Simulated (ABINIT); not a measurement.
GeSe, 2 atoms in the cell. It takes space group Fm-3m (No. 225, cubic). The conventional cell has a = 5.617 Å, b = 5.617 Å, c = 5.617 Å, α = 90.00°, β = 90.00°, γ = 90.00°. Se (site symmetry m-3m) has 6 Ge at 2.81 Å as nearest neighbours. Ge (site symmetry m-3m) has 6 Se at 2.81 Å as nearest neighbours. Measurements of this composition are mostly on another form, of space group No. 62.

```yaml
Program: ABINIT 10.8.3 (patched build)
Task: single point
Functional: PBE
Potentials_or_basis: JTH PAW PBE v2.0
Cutoff: 599 eV
k_mesh: 8 × 8 × 8
Occupations: fermi-dirac, width 0.05 eV
Spin: no spin polarisation
Fine-grid_cutoff: 1197.3 eV
Exchange_and_correlation_inside_the_PAW_spheres: full angular mesh (pawxcdev 0, this build's default; the released program takes 1)
```

Potentials or basis: JTH PAW PBE v2.0.

Run with:

```sh
$ abinit run.abi > log 2>&1
```

Hardware: 1 thread of AMD EPYC 9R14 (Zen 4), with other jobs on the host.

How long does it take, and how much memory?

It took 15 s on 1 thread of AMD EPYC 9R14 (Zen 4), on a shared host, peak memory 0.14 GiB. Counts: scf iterations 12, mpi ranks 1, k points 29, bands 14, plane waves 1490.
